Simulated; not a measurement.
Doping NiO2 for thermoelectric use (computed with an electronic-structure code)

Space group C2/m (No. 12), 3 atoms in the cell of the first input below: a = 2.807 Å, b = 2.807 Å, c = 4.825 Å, α = 106.75°, β = 106.75°, γ = 60.01°.

The structure is a measured one, not always of the ambient phase, with its volume kept and shape and atoms relaxed (pressure 2.3 GPa with this functional, without spin–orbit coupling). Functional: PBE+U (Ni 4.2 eV).

Spin–orbit coupling is left out. Kohn–Sham gap between the band edges found on a fine mesh: 1.32 eV.

Levels at points 0.012 Å⁻¹ about the band edges give the masses:

```yaml
crystal:
  lattice:
    - [2.4305314204, -1.4036386086, -0.0009409567]
    - [2.4305314204, 1.4036386086, -0.0009409567]
    - [-1.6043401089, 0.0, 4.5503062301]
  atoms:
    - { symbol: Ni, position: [0.0, 0.0, 0.0], spin: 0.05 }
    - { symbol: O, position: [0.7356870225, 0.7356870225, 0.2093168892] }
    - { symbol: O, position: [0.2643129775, 0.2643129775, 0.7906831108] }
basis:
  ecutwfc: 420
  ecutrho_ratio: 4
kpoints:
  mp_grid: { grid: [10, 10, 6] }
hamiltonian:
  xc: pbe
  hubbard: { sites: [{ species: Ni, l: d, u_eff: 4.2 }] }
scf:
  occupations: { method: gaussian, width: 0.05 }
  lower_state_search: "off"
output:
  forces: true
  stress: true
  eigenvalues: true
  populations: true
  hubbard: { sites: [{ species: Ni, l: d }] }
  eigenstates:
    kpoints:
      - [0.095823515, 0.201061103, -0.093198342]
      - [0.100465489, 0.205703076, -0.096262405]
      - [0.091181542, 0.19641913, -0.090134278]
      - [0.093142763, 0.203741855, -0.093198342]
      - [0.098504268, 0.198380351, -0.093198342]
      - [0.095821718, 0.201059306, -0.084507897]
      - [0.095825313, 0.2010629, -0.101888786]
      - [0.097210308, 0.206239052, -0.095364962]
      - [0.094436723, 0.195883154, -0.091031721]
      - [0.099104615, 0.204342203, -0.08921989]
      - [0.092542416, 0.197780003, -0.097176794]
      - [0.093926667, 0.20295541, -0.087053269]
      - [0.097720364, 0.199166796, -0.099343414]
      - [0.096954789, 0.205287843, -0.089949949]
      - [0.094692242, 0.196834363, -0.096446734]
      - [0.279172629, 0.279172968, -0.501592003]
      - [0.283814602, 0.283814941, -0.504656067]
      - [0.274530656, 0.274530995, -0.498527939]
      - [0.276491877, 0.28185372, -0.501592003]
      - [0.281853381, 0.276492216, -0.501592003]
      - [0.279170832, 0.279171171, -0.492901559]
      - [0.279174426, 0.279174765, -0.510282448]
      - [0.280559422, 0.284350917, -0.503758624]
      - [0.277785837, 0.273995019, -0.499425383]
      - [0.282453729, 0.282454068, -0.497613551]
      - [0.275891529, 0.275891868, -0.505570455]
      - [0.27727578, 0.281067275, -0.495446931]
      - [0.281069478, 0.27727866, -0.507737076]
      - [0.280303903, 0.283399708, -0.498343611]
      - [0.278041355, 0.274946228, -0.504840396]
    de_dk: true
    e_range: [-1.272731356662, 1.260852955014]
magnetization:
  spin_polarized: true
checkpoint:
  read: start.run
  write: ck
  compress: false
  write_wavefunctions: false
  write_every: 100000
```

```bash
dft run input.yaml --threads 4 --pin off --max-ram 9216MiB --backend cpu --events-out ev --progress --plain --runs-dir out
```

start.run is the saved state of an earlier run of the same cell.

Time: 5.1 s on 4 threads of Arm Neoverse V1, with other jobs on the host, peak memory 0.49 GiB.

Edges at k = (0.096, 0.201, -0.093) and (0.279, 0.279, -0.502); masses in electron masses along fixed Cartesian directions (which need not be the axes of a valley), negative for hole-like bands, for at most the three nearest levels of the same spin at these k-points, within 0.3 eV:

```csv
edge,band,from the edge (meV),degeneracy,x,y,z,111
conduction,1,0,1,0.606,1.056,1.260,0.845
```

These curvatures agree with the slopes at the same points. They hold at the edge alone, and further out the bands need not be parabolic.

Masses are left out for the valence bands: curvatures from levels and from slopes, or those of degenerate partners, don't bear each other out.

The states of the whole zone with their velocity products:

```yaml
crystal:
  lattice:
    - [2.4305314204, -1.4036386086, -0.0009409567]
    - [2.4305314204, 1.4036386086, -0.0009409567]
    - [-1.6043401089, 0.0, 4.5503062301]
  atoms:
    - { symbol: Ni, position: [0.0, 0.0, 0.0], spin: 0.05 }
    - { symbol: O, position: [0.7356870225, 0.7356870225, 0.2093168892] }
    - { symbol: O, position: [0.2643129775, 0.2643129775, 0.7906831108] }
basis:
  ecutwfc: 420
  ecutrho_ratio: 4
kpoints:
  mp_grid: { grid: [10, 10, 6] }
hamiltonian:
  xc: pbe
  hubbard: { sites: [{ species: Ni, l: d, u_eff: 4.2 }] }
scf:
  occupations: { method: gaussian, width: 0.05 }
  lower_state_search: "off"
output:
  forces: true
  stress: true
  eigenvalues: true
  populations: true
  hubbard: { sites: [{ species: Ni, l: d }] }
  states_by_energy: { minimum_broadening: 0.05 }
magnetization:
  spin_polarized: true
checkpoint:
  read: start.run
  write: ck
  compress: false
  write_wavefunctions: false
  write_every: 100000
```

```bash
dft run input.yaml --threads 4 --pin off --max-ram 9216MiB --backend cpu --events-out ev --progress --plain --runs-dir out
```

start.run is the saved state of an earlier run of the same cell.

Time: 16 min on 4 threads of Arm Neoverse V1 (shared host), peak memory 1.2 GiB.

From that table, at a constant relaxation time τ with Fermi–Dirac weights and rigid bands:

```
T (K)  doping (cm⁻³)  μ − E_F (eV)  σ_xx/τ (10²⁰/Ω m s)  S_xx (μV/K)  Lorenz (10⁻⁸ V²/K²)  ħω_p,xx (eV)
  600         n 1e19         0.457              0.00286         -543                 1.76         0.118
  600         p 1e19        -0.397              0.00104          633                 1.53         0.071
  600         n 1e20         0.579               0.0284         -347                 1.77         0.373
  600         p 1e20        -0.517               0.0104          435                 1.54         0.225
  600         n 1e21         0.726                0.262         -166                 1.88         1.132
  600         p 1e21        -0.647                0.102          238                 1.63         0.705
  900         n 1e19         0.299               0.0024         -602                 1.78         0.108
  900         p 1e19        -0.223             0.000983          670                 2.57         0.069
  900         n 1e20         0.479               0.0238         -406                 1.61         0.341
  900         p 1e20        -0.402              0.00978          477                 1.57         0.219
  900         n 1e21         0.676                0.222         -217                 1.66         1.043
  900         p 1e21        -0.590               0.0966          280                 1.61         0.688
```

Problem. Which of the dopings listed at 600 K has the largest power factor S²σ/τ along x?

Solution. n 1e19: 0.85, p 1e19: 0.42, n 1e20: 3.4, p 1e20: 2, n 1e21: 7.2, p 1e21: 5.8 (10¹¹ W/m K² s), so n 1e21 cm⁻³, if τ is the same for all.

Caveats: melting, decomposition and changes of phase at these temperatures weren't checked; no scattering is computed, and the gap isn't corrected; not tested for a lower state; starting moments were lost; state of the open shells carried from another run.

At every listed doping and temperature, electrons give the larger σ/τ along x and holes the larger thermopower. This suggests lighter transport in the conduction band. In formally low-spin d⁶ Ni(IV), the empty e_g states are σ-antibonding with O 2p and disperse well within the layers, whereas the upper valence states, of O 2p and π-type t₂g character, are probably flatter.

At 600 K the gain in conductivity with doping outweighs the loss in thermopower for both carrier types, so the power factor is still rising at the highest concentration. The calculation therefore ranks the listed dopings but doesn't locate an optimum.

The Lorenz number of 2.57 for p 1e19 at 900 K stands out from the other rows and probably reflects bipolar transport: a few thermally excited electrons, more mobile than the holes, carry heat across the gap. Heavier doping suppresses these minority carriers. A large power factor alone doesn't establish a good figure of merit, which also depends on the lattice thermal conductivity.
